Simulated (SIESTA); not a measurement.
Ge2Mo under changes of volume

One of the cells (15.041 Å³/atom); the others are scaled copies at fixed shape and fractional positions:

```xyz
3
Lattice="-1.6601 1.6601 4.0932 1.6601 -1.6601 4.0932 1.6601 1.6601 -4.0932" Properties=species:S:1:pos:R:3 pbc="T T T"
Mo    0.0000    0.0000    0.0000
Ge    0.0000    0.0000    2.7697
Ge    0.0000    0.0000    5.4167
```

The cell comes from a database or a generator and needn't be the stable form of this composition.

```yaml
Program: SIESTA 5.4.2
Functional: PBEsol
Potentials_or_basis: PseudoDojo 0.4 standard (PBEsol files)
Basis: DZP (energy shift 0.003 Ry; two zetas on semicore shells)
Grid_cutoff: 800 Ry
Energy_shift: 0.003 Ry
k_mesh: 11 × 11 × 11
Occupations: fermi-dirac, width 0.05 eV
Spin: no spin polarisation
```

| volume (Å³/atom) | energy over the lowest point (meV/atom) | pressure (GPa) | largest force (eV/Å) |
| --- | --- | --- | --- |
| 14.138 | ? | ? | ? |
| 14.439 | 16.27 | 9.0 | 0.344 |
| 14.740 | 4.00 | 4.3 | 0.262 |
| 15.041 | 0.00 | 0.2 | 0.206 |
| 15.341 | 3.47 | -3.1 | 0.133 |
| 15.642 | 12.32 | -6.2 | 0.055 |
| 15.943 | 26.81 | -9.1 | 0.002 |

Problem. What does the run at 14.138 Å³/atom give?

Solution. Energy over the lowest point 36.45 meV/atom; pressure 13.8 GPa; largest force 0.448 eV/Å.

Worked out: A Birch-Murnaghan fit of order 3 (a polynomial in V^(-2/3)) to the other rows has its minimum at 15.05 Å³/atom with B0 = V·E''(V) = 188 GPa and B' = 7.2 at fixed shape and positions, which overstates the stiffness. It gives 38.31 meV/atom at 14.138 Å³/atom, against the run's 36.45, and -dE/dV = 14.6 GPa, against 13.8.

Energies are extrapolated to zero smearing.

Caveats: the basis of atomic orbitals isn't converged, which shifts pressures, moduli and gaps.

Run times: 7 timed runs behind this (PBEsol single point; inputs of 3 atoms) needed 3.6 to 4 min of wall time each (median 3.8 min), on one thread of Arm Neoverse V2. Launch command of the longest: `siesta Ge2Mo.fdf > Ge2Mo.out 2>&1`. The hosts were shared with other jobs.
